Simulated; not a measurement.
# AlAs with oxygen replacing As: Gradients around a point defect

Defect: oxygen replacing As, cell charge +1, 54 atoms; a supercell of AlAs (zinc blende type, F-43m) built from an entry of the Crystallography Open Database (COD), with all atoms left at the host's positions.

Space group F-43m (No. 216); a = 16.9824 Å.

```csv
site,Wyckoff,site symmetry,x,y,z
Al1,16e,.3m,0.4167,0.0833,0.4167
Al3,24g,2.mm,0.7500,0.0833,0.7500
Al5,48h,..m,0.7500,0.9167,0.5833
Al14,4d,-43m,0.7500,0.7500,0.7500
Al18,16e,.3m,0.0833,0.5833,0.9167
O,4a,-43m,0.5000,0.0000,0.5000
As29,48h,..m,0.6667,0.0000,0.6667
As32,16e,.3m,0.8333,0.8333,0.6667
As36,16e,.3m,0.1667,0.6667,0.8333
As42,24f,2.mm,0.0000,0.6667,0.0000
```

One atom of each set is listed; the run and its k-mesh use a cell of 54 atoms with edges of 12.01, 12.01, 12.01 Å.

Method: Kohn–Sham DFT, PBE, plane waves and PAW, scalar-relativistic, 420 eV cutoff, Γ-centred 2×2×2 k-points, Fermi–Dirac smearing 0.01 eV, cell charge +1.

Conventions: |V_zz| ≥ |V_yy| ≥ |V_xx|, η = (V_xx − V_yy)/V_zz, C_Q = eQV_zz/h.

Moments used: Q(17O) = -25.58 mb; Q(27Al) = 146.6 mb; Q(75As) = 311.0 mb.

Task: List the sites by distance from the defect with their parameters.

Result: The run is not spin-polarised.

```
site  atoms alike  distance (Å)  V_zz (10²¹ V/m²)     η  C_Q (MHz)
   O            1          0.00              0.00     –          0
 Al1            4          2.45              4.68  0.00       16.6
As29           12          4.00              3.80  0.20       28.6
 Al5           12          4.69             -0.13  0.79     -0.478
As42            6          5.66             -0.24  0.22      -1.77
 Al3            6          6.17             -0.28  0.64     -0.986
As32            4          6.93             -0.61  0.00      -4.56
Al14            1          7.35              0.00     –          0
```

The nearest sites are listed, then the nearest (where missing) and the farthest of each element: 8 of 10 sites, with |V_zz| up to 0.69 on the others.

In the pure host every site is cubic and has no gradient, so all of these come from the defect and its images.

The impurity has 4 Al at 2.45 Å.

The defect repeats with the cell of 54 atoms, so it feels its images. Al3, As32 and Al14 lie about as near to a second image as to the first, so V_zz and η there (zeros too) aren't those beside a lone defect. A uniform background compensates the cell's charge. With a gap of 0.7 eV on this mesh, small gradients can still move by 0.1 × 10²¹ V/m² or more as the k-mesh gets denser. The neighbours have not yet relaxed around the defect (largest force 1.3 eV/Å), and relaxing can change the values around it severalfold.

Time and hardware: the run behind this (54 atoms in its input) needed 38 s of wall time on 4 threads of Arm Neoverse V2, with a peak memory of 4.8 GiB. The command was `dft run input.yaml --threads 4 --pin off --max-ram 8192MiB --backend cpu --events-out ev --progress --plain --runs-dir out`. The machine was shared with other jobs. The program was a development build.
